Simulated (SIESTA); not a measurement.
CaF2 (Fluorite):

```
Ca F
1.0
     0.00000    2.73100    2.73100
     2.73100    0.00000    2.73100
     2.73100    2.73100    0.00000
Ca F
1 2
Direct
  0.00000 0.00000 0.00000
  0.75000 0.75000 0.75000
  0.25000 0.25000 0.25000
```

| Quantity | Value |
| --- | --- |
| Program | SIESTA 5.4.2 |
| Task | single point |
| Functional | PBE |
| Potentials or basis | PseudoDojo 0.4 standard (PBE files) |
| Basis | DZP (energy shift 0.003 Ry; two zetas on semicore shells; d shell added on Ca) |
| Grid cutoff | 800 Ry |
| Energy shift | 0.003 Ry |
| k mesh | 8 × 8 × 8 |
| Occupations | fermi-dirac, width 0.05 eV |
| Spin | no spin polarisation |

On this cell: pressure 2.3 GPa; largest force zero by symmetry; band gap on the k mesh 7.32 eV, indirect (least direct gap 7.57 eV).

The same run follows on a disturbed copy (atoms moved at random, drawn with an rms of 0.05 Å):

```
CELL_PARAMETERS angstrom
0.00000 2.73100 2.73100
2.73100 0.00000 2.73100
2.73100 2.73100 0.00000
ATOMIC_POSITIONS crystal
Ca 0.01836 0.99261 0.98939
F 0.74299 0.75433 0.75807
F 0.25247 0.23975 0.24184
```

What does the disturbed cell give?

The energy moves by +8.7 meV/atom; pressure 2.7 GPa; largest force 0.434 eV/Å; band gap on the k mesh 7.29 eV, indirect (least direct gap 7.55 eV).

Forces on the atoms (eV/Å):
```
Ca   0.198 -0.176 -0.243
F   -0.425  0.038  0.081
F    0.228  0.139  0.166
```

Stress tensor (GPa, compression positive):
```
2.82 0.08 0.07
0.08 2.68 1.07
0.07 1.07 2.64
```

Caveats: the basis of atomic orbitals isn't converged, which shifts pressures, moduli and gaps.

A k mesh can miss the band edges.

Run times: of two timed runs behind this (PBE single point; inputs of 3 atoms), the shorter took 41 s of wall time and the longer 43 s, on one thread of Arm Neoverse V1. Launch command of the longer: `siesta < CaF2.fdf > CaF2.out 2>&1`. The hosts were shared with other jobs, which can slow a run.
